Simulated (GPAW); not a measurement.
The system is Cu.

```
CELL_PARAMETERS angstrom
-1.45399 1.46431 1.37398
1.44871 -1.46799 1.37231
1.42515 1.43915 -1.37783
ATOMIC_POSITIONS crystal
Cu 0.00000 0.00000 0.00000
```

This isn't the form of Cu at room conditions, which is fcc.

The cell isn't the ideal one: cell sheared at random, sigma 0.01, atoms nudged by 0.01 Å.

```yaml
Program: GPAW 26.7.0
Task: relaxation of cell and atoms
Functional: PBEsol
Dispersion: D3(BJ)
Potentials_or_basis: PAW data sets generated in the run's folder for this functional
Cutoff: 600 eV
Basis: pw
k_mesh: 8 × 8 × 8
Occupations: fermi-dirac, width 0.05 eV
Spin: no spin polarisation
```

At the start: pressure -6.7 GPa; volume 11.46 Å³/atom.

Task: Where does the relaxation end?

Result: Over 41 steps the energy falls by 51.4 meV/atom and the volume is 11.00 Å³/atom (-4.0 %); space group Fm-3m (No. 225, to 0.05 Å).

Step by step:
```csv
step,energy change (eV),largest force (eV/Å),pressure (GPa),volume (Å³)
1,0.0000,0.0000,-6.65,11.46
3,-0.0101,0.0000,0.51,10.98
5,-0.0160,0.0000,-0.70,11.06
7,-0.0196,0.0000,-1.09,11.08
9,-0.0362,0.0000,0.66,10.98
11,-0.0399,0.0000,-0.36,11.04
13,-0.0500,0.0000,-0.34,11.02
15,-0.0051,0.0000,-11.16,11.86
17,-0.0504,0.0000,0.18,10.99
19,-0.0509,0.0000,0.07,11.00
21,-0.0511,0.0000,0.09,11.00
23,-0.0511,0.0000,0.16,10.99
25,-0.0511,0.0000,0.16,10.99
27,-0.0511,0.0000,0.10,11.00
29,-0.0511,0.0000,0.07,11.00
31,-0.0511,0.0000,0.11,11.00
33,-0.0511,0.0000,0.14,10.99
35,-0.0511,0.0000,0.17,10.99
37,-0.0511,0.0000,0.25,10.99
39,-0.0512,0.0000,0.36,10.98
41,-0.0514,0.0000,0.13,11.00
```

Final structure:
```
Cu
1.0
    -1.43695    1.62761    1.22714
     1.40528   -1.62799    1.27063
     1.08206    1.87585   -1.23411
Cu
1
Cartesian
  0.0000 0.0000 0.0000
```

Caveat: the k mesh is coarse (spacing up to 0.40 Å⁻¹), so the values aren't converged; with this Cu data set, volumes or pressures lay over 1.5 % or 2 GPa off other programs in two to four cells of ten; the real-space grid changes only in steps as the cell moves; pairwise dispersion overbinds metals, which lowers pressure and volume.

Run time: the PBEsol+D3(BJ) cell relaxation behind this took 11 min of wall time on one thread of Arm Neoverse V2. The host was shared, so the time is rough.
